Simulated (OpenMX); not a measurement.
# Si (P6/mmm) in OpenMX: equation of state

Aim: energy against volume of Si in PBE, for its equilibrium volume and stiffness.

Everything below comes from runs of OpenMX 3.8.5. Logs are shortened: lines on timing, memory, paths and dates and some standing lists are left out, and cuts for length are marked.

### Step 1. The crystal as given

Symmetry: P6/mmm, No. 191, hexagonal system. The conventional cell has a = 2.621 Å, b = 2.621 Å, c = 2.466 Å, α = 90.00°, β = 90.00°, γ = 120.00°. Si (site symmetry 6/mmm) has 8 Si at 2.47 to 2.62 Å as nearest neighbours.

This isn't the form of Si at room conditions, which is diamond.

### Step 2. Single point, PBE, 14.37 Å³/atom (volume scaled by 0.98)

File Si.dat:

```
System.CurrrentDirectory             ./
System.Name                          Si
DATA.PATH                            ./DFT_DATA13
level.of.stdout                      1
level.of.fileout                     0
Species.Number                       1
<Definition.of.Atomic.Species
  Si  Si7.0-s2p2d1           Si_PBE13
Definition.of.Atomic.Species>

Atoms.Number                         1
Atoms.SpeciesAndCoordinates.Unit     FRAC
<Atoms.SpeciesAndCoordinates
    1  Si    0.0000000000    0.0000000000    0.0000000000   2.000  2.000
Atoms.SpeciesAndCoordinates>

Atoms.UnitVectors.Unit               Ang
<Atoms.UnitVectors
     2.6029547493    0.0000000000    0.0000000000
    -1.3014773747    2.2542249378    0.0000000000
     0.0000000000    0.0000000000    2.4498011772
Atoms.UnitVectors>

scf.XcType                           GGA-PBE
scf.SpinPolarization                 off
scf.ElectronicTemperature            580.226
scf.maxIter                          100
scf.EigenvalueSolver                 band
scf.Kgrid                            13 13 11
scf.Mixing.Type                      rmm-diisk
scf.Init.Mixing.Weight               0.05
scf.Min.Mixing.Weight                0.001
scf.Max.Mixing.Weight                0.3
scf.Mixing.History                   25
scf.Mixing.StartPulay                8
scf.criterion                        1.0e-8
MD.Type                              nomd
scf.Ngrid                            24 24 25
scf.energycutoff                     300.0
```

Potentials or basis: OpenMX 2013 PBE set, Si7.0-s2p2d1, fixed grid of 24 × 24 × 25 points.

Command:

```sh
> openmx Si.dat -nt 1 > Si.std
```

Si.out:

```text
Required cutoff energy (Ryd) for 3D-grids = 304.7920
      Used cutoff energy (Ryd) for 3D-grids = 313.2781, 313.2781, 287.8196
  Num. of grids of a-, b-, and c-axes = 24, 24, 25

  Num.Grid1.    24
  Num.Grid2.    24
  Num.Grid3.    25

  Cell_Volume =     97.004351023030 (Bohr^3)
  GridVol     =      0.006736413265 (Bohr^3)
  Cell vectors (bohr) of the grid cell (gtv)
    gtv_a =  0.204952968202,  0.000000000000,  0.000000000000
    gtv_b = -0.102476484105,  0.177494477044,  0.000000000000
    gtv_c =  0.000000000000,  0.000000000000,  0.185178118056
    |gtv_a| =  0.204952968202
    |gtv_b| =  0.204952968204
    |gtv_c| =  0.185178118056

***********************************************************

***********************************************************
                  SCF history at MD= 1
***********************************************************

   SCF=   1  NormRD=  1.000000000000  Uele= -1.169212656734
   SCF=   2  NormRD=  0.544797282028  Uele= -1.171680132045
   SCF=   3  NormRD=  0.505753999551  Uele= -1.174719371467
   SCF=   4  NormRD=  0.352630130187  Uele= -1.185953861526
   SCF=   5  NormRD=  0.245743737707  Uele= -1.193154724059
   SCF=   6  NormRD=  0.171235592165  Uele= -1.197872594586
   SCF=   7  NormRD=  0.119329459633  Uele= -1.201009047646
   SCF=   8  NormRD=  0.083175875282  Uele= -1.203114676128
   SCF=   9  NormRD=  0.001804862313  Uele= -1.207656944615
   SCF=  10  NormRD=  0.000101181085  Uele= -1.207574740454
   SCF=  11  NormRD=  0.000004937175  Uele= -1.207571095518
   SCF=  12  NormRD=  0.000000733035  Uele= -1.207570980110
   SCF=  13  NormRD=  0.000000165602  Uele= -1.207570963458
   SCF=  14  NormRD=  0.000000030995  Uele= -1.207570959956

***********************************************************
        Total energy (Hartree) at MD = 1
***********************************************************

  Uele.         -1.207570959956

  Ukin.          1.586984575836
  UH0.        -107.853048988954
  UH1.           0.015226397102
  Una.          -1.718137996562
  Unl.           0.607435977368
  Uxc0.         -0.726456634178
  Uxc1.         -0.726456634178
  Ucore.       104.719018355475
  Uhub.          0.000000000000
  Ucs.           0.000000000000
  Uzs.           0.000000000000
  Uzo.           0.000000000000
  Uef.           0.000000000000
  UvdW           0.000000000000
  Utot.         -4.095434948092

  Note:
[... 19 lines left out ...]
  (see also PRB 72, 045121(2005) for the energy contributions)

  Chemical potential (Hartree)      -0.096708112984

***********************************************************
           Eigenvalues (Hartree) of SCF KS-eq.
***********************************************************

   Chemical Potential (Hatree) =  -0.09670811298401
   Number of States            =   4.00000000000000
   Eigenvalues
              Up-spin           Down-spin

   kloop=0
   k1=  -0.46154 k2=  -0.46154 k3=  -0.45454

    1   -0.20595200154536  -0.20595200154536
    2   -0.19689760403718  -0.19689760403718
    3   -0.12167146826546  -0.12167146826546
    4   -0.01557158629927  -0.01557158629927
    5    0.19006205898199   0.19006205898199
    6    0.34649599476418   0.34649599476418
    7    0.44501933326287   0.44501933326287
    8    0.92734854744545   0.92734854744545
    9    0.95100446984334   0.95100446984334
   [... 4 higher levels ...]

   kloop=1
   k1=  -0.46154 k2=  -0.46154 k3=  -0.36363

    1   -0.25845748518626  -0.25845748518626
    2   -0.24547424640302  -0.24547424640302
    3   -0.04111571951278  -0.04111571951278
    4    0.05511991076837   0.05511991076837
    5    0.15674289736568   0.15674289736568
    6    0.40366554143866   0.40366554143866
    7    0.44057150008305   0.44057150008305
    8    0.91757299119005   0.91757299119005
    9    0.98150245027468   0.98150245027468
   [... 4 higher levels ...]

   [... 927 further k-points ...]

   kloop=929
   k1=   0.00000 k2=  -0.00000 k3=   0.00000

    1   -0.61981799377889  -0.61981799377889
    2    0.18596911423399   0.18596911423399
    3    0.23469345770117   0.23469345770117
    4    0.31062799287946   0.31062799287946
    5    0.31062962848505   0.31062962848505
    6    0.36849334429914   0.36849334429914
    7    0.36851531933575   0.36851531933575
    8    0.88281411219633   0.88281411219633
    9    0.88283245240743   0.88283245240743
   [... 4 higher levels ...]

***********************************************************
                   Mulliken populations
***********************************************************

  Total spin moment (muB)   0.000000000

                    Up spin      Down spin     Sum           Diff
      1   Si      2.000000000  2.000000000   4.000000000   0.000000000

 Sum of MulP: up   =     2.00000 down          =     2.00000
              total=     4.00000 ideal(neutral)=     4.00000

  Decomposed Mulliken populations

    1   Si          Up spin      Down spin     Sum           Diff
            multiple
  s           0    0.668699215  0.668699215   1.337398430   0.000000000
   sum over m      0.668699215  0.668699215   1.337398430   0.000000000
  s           1   -0.014971801 -0.014971801  -0.029943603   0.000000000
   sum over m     -0.014971801 -0.014971801  -0.029943603   0.000000000
   sum over m+mul  0.653727414  0.653727414   1.307454827   0.000000000
  px          0    0.368427123  0.368427123   0.736854246   0.000000000
  py          0    0.368430097  0.368430097   0.736860193   0.000000000
  pz          0    0.417796158  0.417796158   0.835592316   0.000000000
   sum over m      1.154653378  1.154653378   2.309306755   0.000000000
  px          1   -0.004360981 -0.004360981  -0.008721963   0.000000000
  py          1   -0.004361537 -0.004361537  -0.008723074   0.000000000
  pz          1    0.000112953  0.000112953   0.000225906   0.000000000
   sum over m     -0.008609565 -0.008609565  -0.017219130   0.000000000
   sum over m+mul  1.146043813  1.146043813   2.292087625   0.000000000
  d3z^2-r^2   0    0.067184227  0.067184227   0.134368454   0.000000000
  dx^2-y^2    0    0.047556811  0.047556811   0.095113623   0.000000000
  dxy         0    0.047554180  0.047554180   0.095108360   0.000000000
  dxz         0    0.018966214  0.018966214   0.037932429   0.000000000
  dyz         0    0.018967342  0.018967342   0.037934683   0.000000000
   sum over m      0.200228774  0.200228774   0.400457547   0.000000000
   sum over m+mul  0.200228774  0.200228774   0.400457547   0.000000000

***********************************************************
       xyz-coordinates (Ang) and forces (Hartree/Bohr)
***********************************************************

<coordinates.forces
  1
    1    Si     0.00000   0.00000   0.00000   0.000000000000  0.000000000000 -0.000000000000
coordinates.forces>

***********************************************************
       Fractional coordinates of the final structure
***********************************************************

     1     Si     0.00000000000000   0.00000000000000   0.00000000000000
```

It took 40 s on 1 thread of Arm Neoverse N1, shared host; peak memory 0.26 GiB.

Results:

| Property | Result |
| --- | --- |
| Free energy | -111.4452 eV |
| Band gap on the k mesh | none (metal or under the smearing width) |

Caveat: the basis of atomic orbitals isn't converged, which shifts pressures, moduli and gaps.

### Step 3. Single point, PBE, 14.96 Å³/atom (volume scaled by 1.02)

Changes to Si.dat since step 2:

```diff
@@ -18,5 +18,5 @@
 <Atoms.UnitVectors
-     2.6029547493    0.0000000000    0.0000000000
-    -1.3014773747    2.2542249378    0.0000000000
-     0.0000000000    0.0000000000    2.4498011772
+     2.6378979089    0.0000000000    0.0000000000
+    -1.3189489545    2.2844866016    0.0000000000
+     0.0000000000    0.0000000000    2.4826883388
 Atoms.UnitVectors>
```

Potentials or basis: OpenMX 2013 PBE set, Si7.0-s2p2d1, fixed grid of 24 × 24 × 25 points.

Command:

```sh
> openmx Si.dat -nt 1 > Si.std
```

Si.out:

```text
Required cutoff energy (Ryd) for 3D-grids = 296.7705
      Used cutoff energy (Ryd) for 3D-grids = 305.0334, 305.0334, 280.2449
  Num. of grids of a-, b-, and c-axes = 24, 24, 25

  Num.Grid1.    24
  Num.Grid2.    24
  Num.Grid3.    25

  Cell_Volume =    100.963712288397 (Bohr^3)
  GridVol     =      0.007011368909 (Bohr^3)
  Cell vectors (bohr) of the grid cell (gtv)
    gtv_a =  0.207704343069,  0.000000000000,  0.000000000000
    gtv_b = -0.103852171539,  0.179877237567,  0.000000000000
    gtv_c =  0.000000000000,  0.000000000000,  0.187664027015
    |gtv_a| =  0.207704343069
    |gtv_b| =  0.207704343065
    |gtv_c| =  0.187664027015

***********************************************************

***********************************************************
                  SCF history at MD= 1
***********************************************************

   SCF=   1  NormRD=  1.000000000000  Uele= -1.149229441498
   SCF=   2  NormRD=  0.543754574774  Uele= -1.151940091471
   SCF=   3  NormRD=  0.504749786608  Uele= -1.155269678842
   SCF=   4  NormRD=  0.351500540436  Uele= -1.167621640583
   SCF=   5  NormRD=  0.244626802424  Uele= -1.175558710197
   SCF=   6  NormRD=  0.170217024280  Uele= -1.180768499367
   SCF=   7  NormRD=  0.118447868418  Uele= -1.184236314908
   SCF=   8  NormRD=  0.082439534816  Uele= -1.186566206090
   SCF=   9  NormRD=  0.001818365702  Uele= -1.191587696693
   SCF=  10  NormRD=  0.000093412918  Uele= -1.191500702927
   SCF=  11  NormRD=  0.000003029262  Uele= -1.191497041625
[... 106 lines left out ...]

  Total spin moment (muB)   0.000000000

                    Up spin      Down spin     Sum           Diff
      1   Si      2.000000000  2.000000000   4.000000000   0.000000000

 Sum of MulP: up   =     2.00000 down          =     2.00000
              total=     4.00000 ideal(neutral)=     4.00000

  Decomposed Mulliken populations

    1   Si          Up spin      Down spin     Sum           Diff
            multiple
  s           0    0.684400230  0.684400230   1.368800460   0.000000000
   sum over m      0.684400230  0.684400230   1.368800460   0.000000000
  s           1   -0.015867837 -0.015867837  -0.031735675   0.000000000
   sum over m     -0.015867837 -0.015867837  -0.031735675   0.000000000
   sum over m+mul  0.668532393  0.668532393   1.337064785   0.000000000
  px          0    0.369906791  0.369906791   0.739813582   0.000000000
  py          0    0.369909321  0.369909321   0.739818643   0.000000000
  pz          0    0.416048266  0.416048266   0.832096532   0.000000000
   sum over m      1.155864378  1.155864378   2.311728756   0.000000000
  px          1   -0.005053216 -0.005053216  -0.010106432   0.000000000
  py          1   -0.005054038 -0.005054038  -0.010108076   0.000000000
  pz          1   -0.001195976 -0.001195976  -0.002391952   0.000000000
   sum over m     -0.011303230 -0.011303230  -0.022606460   0.000000000
   sum over m+mul  1.144561148  1.144561148   2.289122297   0.000000000
  d3z^2-r^2   0    0.063234250  0.063234250   0.126468500   0.000000000
  dx^2-y^2    0    0.044483285  0.044483285   0.088966571   0.000000000
  dxy         0    0.044480805  0.044480805   0.088961610   0.000000000
  dxz         0    0.017353509  0.017353509   0.034707019   0.000000000
  dyz         0    0.017354609  0.017354609   0.034709218   0.000000000
   sum over m      0.186906459  0.186906459   0.373812918   0.000000000
   sum over m+mul  0.186906459  0.186906459   0.373812918   0.000000000

***********************************************************
       xyz-coordinates (Ang) and forces (Hartree/Bohr)
***********************************************************

<coordinates.forces
  1
    1    Si     0.00000   0.00000   0.00000   0.000000000000  0.000000000000  0.000000000000
coordinates.forces>

***********************************************************
       Fractional coordinates of the final structure
***********************************************************

     1     Si     0.00000000000000   0.00000000000000   0.00000000000000
```

It took 39 s on 1 thread of Arm Neoverse N1, shared host; peak memory 0.25 GiB.

Results:

* Free energy: -111.4601 eV
* Band gap on the k mesh: none (metal or under the smearing width)

Caveat: the basis of atomic orbitals isn't converged, which shifts pressures, moduli and gaps.

### Step 4. Single point, PBE, 14.08 Å³/atom (volume scaled by 0.96)

Changes to Si.dat since step 3:

```diff
@@ -18,5 +18,5 @@
 <Atoms.UnitVectors
-     2.6378979089    0.0000000000    0.0000000000
-    -1.3189489545    2.2844866016    0.0000000000
-     0.0000000000    0.0000000000    2.4826883388
+     2.5851257326    0.0000000000    0.0000000000
+    -1.2925628663    2.2387845564    0.0000000000
+     0.0000000000    0.0000000000    2.4330211905
 Atoms.UnitVectors>
```

Command:

```sh
> openmx Si.dat -nt 1 > Si.std
```

Run time: 41 s. Hardware: 1 thread of Arm Neoverse N1, shared host; peak memory 0.27 GiB.

Results (log left out):

```yaml
Free_energy: -111.4305 eV
Band_gap_on_the_k_mesh: none (metal or under the smearing width)
```

Caveat: the basis of atomic orbitals isn't converged, which shifts pressures, moduli and gaps.

### Step 5. Single point, PBE, 15.25 Å³/atom (volume scaled by 1.04)

Changes to Si.dat since step 4:

```diff
@@ -18,5 +18,5 @@
 <Atoms.UnitVectors
-     2.5851257326    0.0000000000    0.0000000000
-    -1.2925628663    2.2387845564    0.0000000000
-     0.0000000000    0.0000000000    2.4330211905
+     2.6550275960    0.0000000000    0.0000000000
+    -1.3275137981    2.2993213459    0.0000000000
+     0.0000000000    0.0000000000    2.4988101434
 Atoms.UnitVectors>
```

Command:

```sh
> openmx Si.dat -nt 1 > Si.std
```

Run time: 34 s. Hardware: 1 thread of Arm Neoverse N1, shared host; peak memory 0.24 GiB.

Results (log left out):

- Free energy: -111.4614 eV
- Band gap on the k mesh: none (metal or under the smearing width)

Caveat: the basis of atomic orbitals isn't converged, which shifts pressures, moduli and gaps.

### Step 6. Single point, PBE, 13.79 Å³/atom (volume scaled by 0.94)

Changes to Si.dat since step 5:

```diff
@@ -18,5 +18,5 @@
 <Atoms.UnitVectors
-     2.6550275960    0.0000000000    0.0000000000
-    -1.3275137981    2.2993213459    0.0000000000
-     0.0000000000    0.0000000000    2.4988101434
+     2.5670473388    0.0000000000    0.0000000000
+    -1.2835236694    2.2231282081    0.0000000000
+     0.0000000000    0.0000000000    2.4160064996
 Atoms.UnitVectors>
```

Potentials or basis: OpenMX 2013 PBE set, Si7.0-s2p2d1, fixed grid of 24 × 24 × 25 points.

Command:

```sh
> openmx Si.dat -nt 1 > Si.std
```

It took 42 s on 1 thread of Arm Neoverse N1, shared host; peak memory 0.27 GiB.

Results (log left out):

```
Free energy            : -111.4101 eV
Band gap on the k mesh : none (metal or under the smearing width)
```

Caveat: the basis of atomic orbitals isn't converged, which shifts pressures, moduli and gaps.

### Step 7. Single point, PBE, 15.55 Å³/atom (volume scaled by 1.06)

Changes to Si.dat since step 6:

```diff
@@ -18,5 +18,5 @@
 <Atoms.UnitVectors
-     2.5670473388    0.0000000000    0.0000000000
-    -1.2835236694    2.2231282081    0.0000000000
-     0.0000000000    0.0000000000    2.4160064996
+     2.6719390558    0.0000000000    0.0000000000
+    -1.3359695279    2.3139670997    0.0000000000
+     0.0000000000    0.0000000000    2.5147265607
 Atoms.UnitVectors>
```

Command:

```sh
> openmx Si.dat -nt 1 > Si.std
```

Wall time 33 s (1 thread of Arm Neoverse N1, shared host); peak memory 0.24 GiB.

The run converged. Its results:

| Property | Result |
| --- | --- |
| Free energy | -111.4590 eV |
| Band gap on the k mesh | none (metal or under the smearing width) |

Caveat: the basis of atomic orbitals isn't converged, which shifts pressures, moduli and gaps.

### Step 8. Equation of state, PBE

Potentials or basis: OpenMX 2013 PBE set, Si7.0-s2p2d1, fixed grid of 24 × 24 × 25 points.

This step only gathers the single runs of the series.

What came out:

- Equilibrium volume: 15.20 Å³/atom
- Bulk modulus at fixed shape and positions: 104 GPa
- Pressure derivative of the bulk modulus: 4.7

Energy against volume, from the lowest point:
| volume (Å³/atom) | energy (meV/atom) |
| --- | --- |
| 13.788 | 51.21 |
| 14.081 | 30.90 |
| 14.375 | 16.13 |
| 14.668 | 6.40 |
| 14.961 | 1.22 |
| 15.255 | 0.00 |
| 15.548 | 2.39 |

Caveat: volumes in these bases differ from converged ones by about 1 %, for some elements by several; the cell was scaled at fixed shape and fractional positions, which overstates the stiffness of a crystal with free parameters, most of all of layers and chains; the basis of atomic orbitals isn't converged, which shifts pressures, moduli and gaps.
